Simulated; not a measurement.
# LaIr3B2 (LaB2Ir3-type): response to moved atoms and strain

Aim: move atoms of LaIr3B2 (LaB2Ir3-type) or strain its cell, and read the forces, the stress and the rise in energy.

Computed with an electronic-structure code (DFT PBE with spin–orbit coupling, plane waves, PAW, unless a step's input says otherwise).

## 1. Starting point

Symmetry: P6/mmm, No. 191, hexagonal system. The conventional cell has a = 5.541 Å, b = 5.541 Å, c = 3.178 Å, α = 90.00°, β = 90.00°, γ = 120.00°. La (site symmetry 6/mmm) has 2 La at 3.18 Å and 12 Ir at 3.19 Å and 6 B at 3.20 Å as nearest neighbours. B (site symmetry -6m2) is surrounded by 6 Ir at 2.25 Å and 3 La at 3.20 Å. Ir (site symmetry mmm) is surrounded by 4 B at 2.25 Å.

Structure file:

```cif
data_structure
_symmetry_space_group_name_H-M 'P 1'
_symmetry_Int_Tables_number 1
_cell_length_a 5.5405
_cell_length_b 5.5405
_cell_length_c 3.1780
_cell_angle_alpha 90.000
_cell_angle_beta 90.000
_cell_angle_gamma 120.000
_cell_volume 84.49
loop_
_atom_site_label
_atom_site_type_symbol
_atom_site_fract_x
_atom_site_fract_y
_atom_site_fract_z
_atom_site_occupancy
La1 La 0.00000 0.00000 0.00000 1
B1 B 0.33333 0.66667 0.00000 1
B2 B 0.66667 0.33333 0.00000 1
Ir1 Ir 0.50000 0.00000 0.50000 1
Ir2 Ir 0.50000 0.50000 0.50000 1
Ir3 Ir 0.00000 0.50000 0.50000 1
```

An earlier run at PBE with spin–orbit coupling left this cell at 14.081 Å³/atom and 0.03 GPa (6×6×10 mesh).

The changes: atom 2 (B) moved 0.12 Å along y; strain e1 = -0.01, atoms carried along.

## 2. Atom 2 (B) moved 0.12 Å along y

input.yaml

```yaml
crystal:
  lattice:
    - [5.5405023607, 0.0, 0.0]
    - [-2.7702511804, 4.7982157941, 0.0]
    - [0.0, 0.0, 3.1780115817]
  atoms:
    - { symbol: La, position: [0.0, 0.0, 0.0] }
    - { symbol: B, position: [0.3458379814, 0.6916759629, 0.0] }
    - { symbol: B, position: [0.6666666667, 0.3333333333, 0.0] }
    - { symbol: Ir, position: [0.5, 0.0, 0.5] }
    - { symbol: Ir, position: [0.5, 0.5, 0.5] }
    - { symbol: Ir, position: [0.0, 0.5, 0.5] }
basis:
  ecutwfc: 420
  ecutrho_ratio: 4
kpoints:
  mp_grid: { grid: [6, 6, 10] }
hamiltonian:
  xc: pbe
scf:
  occupations: { method: gaussian, width: 0.05 }
output:
  forces: true
  stress: true
  eigenvalues: true
  populations: true
  hubbard: { sites: [{ species: La, l: f }] }
  write_density: true
  write_potential: true
  elf: true
  volumetric_format: npy
magnetization:
  noncollinear: true
  spin_orbit: true
```

The run is started by

```sh
> dft run input.yaml --threads 4 --pin off --max-ram 8192MiB --backend cpu --events-out ev --progress --plain --runs-dir out
```

Log, cut to the lines that bear on the results:

```text
Warning: RAYON_NUM_THREADS=4 ignored (pool sized by the plan → 4); use --threads N
La: projections on atomic orbitals take those of the free atom [Kr 4d10] 4f0 5s2 5p6 5d1 6s2, of charge +0.00 (hamiltonian.pseudopotentials.projection_atoms); the dataset's partial waves leave at most 8.5e-6 of an orbital's norm unspanned inside its sphere
[...]
Pseudopotentials: kind: paw_fr
Pseudopotential: La, paw_fr, valence charge 11, recommended cutoff 420 eV (normal), La.paw#standard-fr
Pseudopotential: B, paw_fr, valence charge 3, recommended cutoff 420 eV (normal), B.paw#standard-fr
Pseudopotential: Ir, paw_fr, valence charge 17, recommended cutoff 420 eV (normal), Ir.paw#standard-fr
Functional definition: PBE
[...]
non-collinear run that drives no moment, with spin-orbit: no starting moment large enough to seed its density (crystal.atoms[].spin), no starting occupations that ask for one, no magnetisation constraint and no magnetic field, so the semilocal B_xc is pinned to zero
Crystal: 6 atoms, lattice volume = 84.486 Å³
Basis set: ecut = 420 eV, 1667 PW (Γ), exchange–correlation on 80×80×48 points (8 copies of the dense FFT grid, shifted against one another)
Bands: 82, of which v1, the nominal top of the filled ones, is band 68 counted from 1 (67 counted from 0)
Symmetry: 4 space group operations + 4 with time reversal
Magnetic group: BNS 38.188 (UNI 286), of the structure as read, at distance tolerance 4.4e-5 Å
[...]
  site 3: m = (+0.0000, +0.0000, +0.0000) μB, |m| = 0.0000 μB  (R = 0.90 Å)
  site 4: m = (+0.0000, +0.0000, +0.0000) μB, |m| = 0.0000 μB  (R = 0.93 Å)
  site 5: m = (+0.0000, +0.0000, +0.0000) μB, |m| = 0.0000 μB  (R = 0.93 Å)
Free energy (F): -42472.381823 eV
[...]
E sigma→0 (E₀):  -42472.380005 eV
Entropy (-TS):   -0.003637 eV (-0.606 meV/atom)
Fermi energy:    19.410458 eV
[...]
--- Forces (eV/Å), atoms counted from 1 ---
  atom   1  La    -0.00000000     0.06072805     0.00000000
  atom   2  B      0.00000000    -0.77809401     0.00000000
  atom   3  B     -0.00000000     0.46818840     0.00000000
  atom   4  Ir    -0.00000000     0.20124274     0.00000000
  atom   5  Ir    -0.07036171     0.02397005     0.00000000
  atom   6  Ir     0.07036171     0.02397005     0.00000000
[...]
--- Stress (GPa, compression-positive) ---
       -0.042675      -0.000000       0.000000
       -0.000000       0.617091       0.000000
        0.000000       0.000000       0.521701
  P = ⅓ Tr σ = 0.3654 GPa (3.654 kbar)
--- Band table (eV; the first three rows and the last of 78) ---
[...]
--- Löwdin populations: 6 sites ---
  site symbol       q [e]
     0     La     11.0305
     1      B      3.7799
     2      B      3.7840
     3     Ir     16.3437
     4     Ir     16.3613
     5     Ir     16.3613
  spilling = 0.004990 (of n_electrons = 68.000000)
--- Occupation matrices: 1 shell (Löwdin-built; ε = 2.00e-2, provisional) ---
  La0 f_4F: site group C2v (mm2)
  La0 f_4F spinor Tr n = 0.3204  λ = 0.013 0.013 0.017 0.017 0.018 0.018 0.022 0.022 0.026 0.026 0.032 0.032 0.032 0.032  [14× z3 0.14 E1/2(1.00)]
  Tr n, λ and their labels are of the run-group-symmetrised matrices; stabiliser: 8 of 8 elements of G0×{1,Θ} (closed), max defect 3.0e-17 at τ = 4.2e-3
```

Run time: 78 s. Hardware: 4 threads of Arm Neoverse V1, shared host; peak memory 1.5 GiB.

In short: volume 14.081 Å³/atom, pressure 0.37 GPa, a metal on this mesh.

Forces on the atoms, as numbers:

```tsv
atom	x (eV/Å)	y (eV/Å)	z (eV/Å)
La1	0.000	0.061	0.000
B2	0.000	-0.778	0.000
B3	0.000	0.468	0.000
Ir4	0.000	0.201	0.000
Ir5	-0.070	0.024	0.000
Ir6	0.070	0.024	0.000
```

Axes a, b and c in the maps are those of this run's conventional cell (a, b, c = 3.178, 5.541, 9.596 Å).

Density in a lattice plane of the grid's cell (edges 3.18 and 9.60 Å, at 0.000 of the third edge), which holds La and B and Ir.

Ten even steps from '0' (0.12 e/Å³) to '9' (8.92 e/Å³):
```
11000001
00000000
00000000
00000000
00000000
00000000
00000000
00001000
00147410
00289820
00147410
00001000
00000000
00000000
00000000
00000000
00000000
00000000
11000001
11100011
```
Columns run along the first of these edges and rows up along the second, over one cell in 8 and 20 even steps from the bottom left corner. Atoms in the plane (fractional): La at (0.00, 0.00), B at (0.00, 0.35), B at (0.00, 0.67), Ir at (0.50, 0.50).

ELF in the same plane.

Ten even steps from ' ' (0.01) to '@' (0.82):
```
**@@@@--  --@@@@
@@%%==..::..==%%
  ....--==--....
::----======----
**##++======++##
..++##==--==##++
  --##==::==##--
**##++------++##
++====##%%##====
--::++##--##++::
**++==##%%##==++
++%%**------**%%
  --##==::==##--
::****------****
****++======++**
::::--======--::
  ....--==--....
@@%%==..::..==%%
**@@@@--  --@@@@
  --@@++  ++@@--
```
Columns run along the first of these edges and rows up along the second, over one cell in 8 and 20 even steps from the bottom left corner. Atoms in the plane (fractional): La at (0.00, 0.00), B at (0.00, 0.35), B at (0.00, 0.67), Ir at (0.50, 0.50).

Both are smooth fields of the valence electrons: close to the nuclei they are not physical.

Maxima of ELF outside the ion cores: 0.68 on the B–Ir line, 0.8 Å from B; 0.67 in the shell around B, 0.7 Å from B.

## 3. Strain e1 = -0.01, atoms carried along

input.yaml

```yaml
crystal:
  lattice:
    - [5.4850973371, 0.0, 0.0]
    - [-2.7425486686, 4.7982157941, 0.0]
    - [0.0, 0.0, 3.1780115817]
  atoms:
    - { symbol: La, position: [0.0, 0.0, 0.0] }
    - { symbol: B, position: [0.3333333333, 0.6666666667, 0.0] }
    - { symbol: B, position: [0.6666666667, 0.3333333333, 0.0] }
    - { symbol: Ir, position: [0.5, 0.0, 0.5] }
    - { symbol: Ir, position: [0.5, 0.5, 0.5] }
    - { symbol: Ir, position: [0.0, 0.5, 0.5] }
basis:
  ecutwfc: 420
  ecutrho_ratio: 4
kpoints:
  mp_grid: { grid: [6, 6, 10] }
hamiltonian:
  xc: pbe
scf:
  occupations: { method: gaussian, width: 0.05 }
output:
  forces: true
  stress: true
  eigenvalues: true
  populations: true
  hubbard: { sites: [{ species: La, l: f }] }
magnetization:
  noncollinear: true
  spin_orbit: true
```

The run is started by

```sh
> dft run input.yaml --threads 4 --pin off --max-ram 8192MiB --backend cpu --events-out ev --progress --plain --runs-dir out
```

Log, cut to the lines that bear on the results:

```text
Warning: RAYON_NUM_THREADS=4 ignored (pool sized by the plan → 4); use --threads N
La: projections on atomic orbitals take those of the free atom [Kr 4d10] 4f0 5s2 5p6 5d1 6s2, of charge +0.00 (hamiltonian.pseudopotentials.projection_atoms); the dataset's partial waves leave at most 8.5e-6 of an orbital's norm unspanned inside its sphere
[...]
[... 5 set-up lines as earlier in the session ...]
[...]
  atom   5  Ir     0.00000000    -0.00000000     0.00000000
  atom   6  Ir     0.00000000     0.00000000     0.00000000
[...]
--- Stress (GPa, compression-positive) ---
        4.485403       0.000000       0.000000
        0.000000       1.262072       0.000000
        0.000000       0.000000       1.855846
  P = ⅓ Tr σ = 2.5344 GPa (25.344 kbar)
--- Band table (eV; the first three rows and the last of 78) ---
[...]
--- Löwdin populations: 6 sites ---
  site symbol       q [e]
     0     La     11.0407
     1      B      3.7828
     2      B      3.7828
     3     Ir     16.3520
     4     Ir     16.3525
     5     Ir     16.3525
  spilling = 0.004954 (of n_electrons = 68.000000)
--- Occupation matrices: 1 shell (Löwdin-built; ε = 2.00e-2, provisional) ---
  La0 f_4F: site group D2h (mmm)
  La0 f_4F spinor Tr n = 0.3246  λ = 0.013 0.013 0.017 0.017 0.018 0.018 0.022 0.022 0.027 0.027 0.032 0.032 0.033 0.033  [14× z3 0.14 E1/2u(1.00)]
  Tr n, λ and their labels are of the run-group-symmetrised matrices; stabiliser: 16 of 16 elements of G0×{1,Θ} (closed), max defect 3.6e-17 at τ = 4.2e-3
```

Wall time 44 s (4 threads of Arm Neoverse V1, shared host); peak memory 1.3 GiB.

Result: volume 13.940 Å³/atom, pressure 2.53 GPa, no gap.

## 4. The distortions side by side

| change | change of free energy (meV/atom) | largest force (eV/Å) | largest change of stress (GPa) |
| --- | --- | --- | --- |
| atom 2 (B) moved 0.12 Å along y | 7.45 | 0.778 | 0.58 |
| strain e1 = -0.01, atoms carried along | 1.95 | 0.009 | 4.45 |

Moving atom 2 by 0.12 Å meets a restoring force of 0.778 eV/Å along the move, a force constant of about 6.5 eV/Å². The strain e1 = -0.01 changes that stress component by +4.45 GPa (compression positive), a ratio of 445 GPa; that is a secant over a finite strain with the atoms carried along, not the elastic constant. No change lowers the energy by more than 0.5 meV/atom; other distortions weren't tried.
